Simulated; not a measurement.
SrTe (Fm-3m) from a database structure, relaxed with r2SCAN. The symmetry is Fm-3m (No. 225, cubic); conventional cell a = 6.705 Å, 37.68 Å³ an atom. Sr has 6 Te at 3.35 Å; Te has 6 Sr at 3.35 Å.

```cif
data_structure
_symmetry_space_group_name_H-M 'Fm-3m'
_symmetry_Int_Tables_number 225
_cell_length_a 6.7053
_cell_length_b 6.7053
_cell_length_c 6.7053
_cell_angle_alpha 90.000
_cell_angle_beta 90.000
_cell_angle_gamma 90.000
_cell_volume 301.48
loop_
_atom_site_label
_atom_site_type_symbol
_atom_site_symmetry_multiplicity
_atom_site_Wyckoff_symbol
_atom_site_fract_x
_atom_site_fract_y
_atom_site_fract_z
_atom_site_occupancy
Sr1 Sr 4 a 0.00000 0.00000 0.00000 1
Te1 Te 4 b 0.50000 0.00000 0.00000 1
```

The questions ask for values computed with a PAW code on this geometry. Calculated for a static, non-magnetic cell.

Given (6×6×6 mesh): LDA gives an indirect gap of 1.65 eV, from Γ to X; the least direct gap is 2.38 eV at X.

**Question.** Estimate the gap with r2SCANh on 4×4×4.

**Answer.** r2SCANh gives an indirect gap of 2.66 eV, from Γ to X; the least direct gap is 3.43 eV at X. The gap differs by +1.01 eV from LDA's.

**Question.** What does HSE06 give for the gap (4×4×4 mesh)?

**Answer.** HSE06 gives an indirect gap of 2.49 eV, from Γ to X; the least direct gap is 3.30 eV at X. The gap differs by +0.84 eV from LDA's.

**Question.** What does HSE06+SOC give for the gap (4×4×4 mesh)?

**Answer.** HSE06+SOC gives an indirect gap of 2.19 eV, from Γ to X; the least direct gap is 3.03 eV at X. Spin-orbit coupling itself accounts for -0.30 eV. The gap differs by +0.54 eV from LDA's.

**Question.** Estimate the gap with DDH-PBE0 on 4×4×4.

**Answer.** DDH-PBE0 gives an indirect gap of 2.69 eV, from Γ to X; the least direct gap is 3.49 eV at X. The share of exact exchange is 0.169. The gap differs by +1.04 eV from LDA's.

**Question.** What do these levels agree on?

**Answer.** Set against the finite-basis gap of 2.95 eV from G0W0@PBE (558 empty bands, 220 eV, 4×4×4), the closest functional is PBE0, which differs by +0.20 eV. The others: DDH-PBE0 -0.26, r2SCANh -0.29, HSE06 -0.46, r2SCAN -0.78, PBE -1.18, LDA -1.30, Hartree-Fock +4.85 eV. The yardstick's own error is a tenth of an eV or more. r2SCAN covers 55 % of the step from PBE to HSE06. Spin-orbit coupling moves the least or the direct gap by up to 0.30 eV, so it has to be included where a tenth of an eV counts. All these functionals give a gap of the same kind, indirect.

Only the levels marked +SOC include spin-orbit coupling.

The meshes of the hybrids are coarse, so their gaps aren't converged to the digits shown.

Run times: 14 timed runs behind this (inputs of 2 atoms) needed 1 to 33 s of wall time each (median 11 s), on 2 threads of AMD EPYC 7R13 (Zen 3), plus one NVIDIA H100 GPU for 8 of the runs. Of these: LDA single point, 1 s on 2 threads; PBE band structure, 1.5 s on 2 threads; r2SCAN single point, 2.2 s on 2 threads; r2SCAN relaxation, 5.1 s on 2 threads; PBE0 single point, 14 s on one NVIDIA H100 GPU, with 2 threads; r2SCANh single point, 18 s on one NVIDIA H100 GPU, with 2 threads. This isn't a like-for-like benchmark. The hosts were shared with other jobs. The program was a development build.
